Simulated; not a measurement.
The system is LuBi2ClO4.

```
Bi Lu Cl O
1.0
     3.82320    0.00000    0.00000
     0.00000    3.82320    0.00000
     0.00000    0.00000    8.85600
Bi Lu Cl O
2 1 1 4
Direct
  0.50000 0.50000 0.28070
  0.50000 0.50000 0.71930
  0.00000 0.00000 0.00000
  0.00000 0.00000 0.50000
  0.00000 0.50000 0.15200
  0.50000 0.00000 0.15200
  0.00000 0.50000 0.84800
  0.50000 0.00000 0.84800
```

```yaml
Program: an electronic-structure code
Task: relaxation of cell and atoms
Functional: LDA
Potentials_or_basis: built-in PAW
Cutoff: "420 eV (not typed: the program's choice for these potentials)"
k_mesh: 7 × 7 × 3
Occupations: fermi-dirac, width 0.05 eV
Spin: no spin polarisation
```

At the start: volume 16.18 Å³/atom.

**Question.** How do energy, volume and symmetry change on relaxing?

**Answer.** It ends after 8 steps and the volume is 15.50 Å³/atom (-4.2 %); space group P4/mmm (No. 123, to 0.05 Å).

The path:
| step | energy change (eV) | largest force (eV/Å) | volume (Å³) |
| --- | --- | --- | --- |
| 1 | 0.0000 | 0.4732 | 129.45 |
| 2 | -0.0824 | 0.3078 | 122.69 |
| 3 | -0.0926 | 0.1264 | 123.91 |
| 4 | -0.0917 | 0.0269 | 124.62 |
| 5 | -0.0933 | 0.0018 | 124.27 |
| 6 | -0.0783 | 0.0020 | 124.27 |
| 7 | -0.0795 | 0.0013 | 123.98 |
| 8 | -0.0782 | 0.0013 | 123.98 |

Final structure:
```
Bi Lu Cl O
1.0
     3.78012    0.00000    0.00000
     0.00000    3.78012    0.00000
     0.00000    0.00000    8.67663
Bi Lu Cl O
2 1 1 4
Direct
  0.50000 0.50000 0.28230
  0.50000 0.50000 0.71770
  0.00000 0.00000 0.00000
  0.00000 0.00000 0.50000
  0.00000 0.50000 0.15228
  0.50000 0.00000 0.15228
  0.00000 0.50000 0.84772
  0.50000 0.00000 0.84772
```

Caveat: the plane-wave basis is chosen anew once the cell has moved, so the energies of steps on either side of that aren't comparable; the pressure holds a Pulay correction of +0.6 GPa for the finite cutoff; the PAW data sets come from PBE, with cores solved anew for the run's functional, which leaves a small shift of forces and pressure.

The LDA cell relaxation behind this (8 atoms in its input) needed 19 s of wall time on 4 threads of AMD EPYC 7R43 (Zen 3), with a peak memory of 0.62 GiB. The command was `dft run input.yaml --threads 4 --pin off --max-ram 11264MiB --backend cpu --events-out ev --progress --plain --runs-dir out`. The host was shared, and the program was a development build.
